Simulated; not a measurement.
# TlF: a relaxation

The task is a relaxation on TlF. The structure is shown as the input types it.

Method: DFT, PBEsol, PAW with the program's default frozen-core files, scalar-relativistic.

## Step 1: Starting point

Symmetry: Fmmm, No. 69, orthorhombic system. The conventional cell has a = 4.706 Å, b = 4.993 Å, c = 5.524 Å, α = 90.00°, β = 90.00°, γ = 90.00°. Around Tl (site symmetry mmm) lie 4 F at 2.35 to 2.50 Å. F (site symmetry mmm) has 4 Tl at 2.35 to 2.50 Å as nearest neighbours.

Coordinates:

```cif
data_structure
_symmetry_space_group_name_H-M 'P 1'
_symmetry_Int_Tables_number 1
_cell_length_a 3.7229
_cell_length_b 3.6285
_cell_length_c 3.4306
_cell_angle_alpha 63.586
_cell_angle_beta 60.797
_cell_angle_gamma 55.616
_cell_volume 32.45
loop_
_atom_site_label
_atom_site_type_symbol
_atom_site_fract_x
_atom_site_fract_y
_atom_site_fract_z
_atom_site_occupancy
Tl1 Tl 0.00000 0.00000 0.00000 1
F1 F 0.50000 0.50000 0.50000 1
```

## Step 2: Input and run

input.yaml reads:

```yaml
crystal:
  lattice:
    - [0.0, 2.4962694144, 2.7620233011]
    - [2.3531711677, 0.0, 2.7620233011]
    - [2.3531711677, 2.4962694144, 0.0]
  atoms:
    - { symbol: Tl, position: [0.0, 0.0, 0.0] }
    - { symbol: F, position: [0.5, 0.5, 0.5] }
kpoints:
  mp_grid: { grid: [9, 9, 9] }
scf:
  occupations: { method: fermi_dirac, width: 0.03 }
  max_iter: 80
hamiltonian:
  xc: pbesol
  pseudopotentials: { kind: paw }
output:
  forces: true
  stress: true
relax:
  f_tol: 0.01
  max_steps: 30
  cell: { stress_tol: 0.17, fix: [volume] }
basis:
  ecutwfc: "50 eV"
```

Command:

```
> dft run input.yaml --threads 1 --pin off --max-ram 2048MiB --backend cpu --events-out ev --progress --plain --runs-dir out
```

What happens when this is run?

This run ends as converged, with warnings (cutoff below recommended). It gives a pressure of -1496 GPa, which is large.

Look at the input: basis.ecutwfc is 50 eV. With so few plane waves the basis is incomplete by a wide margin. The potentials' recommended cutoff is 420 eV.

Run again and compare: delete basis.ecutwfc (the default then holds).

Time and hardware: of two timed runs behind this (inputs of 2 atoms), the shorter took 14 s of wall time and the longer 17 s, on one thread of AMD EPYC 7R43 (Zen 3). The hosts were shared with other jobs. The program was a development build.
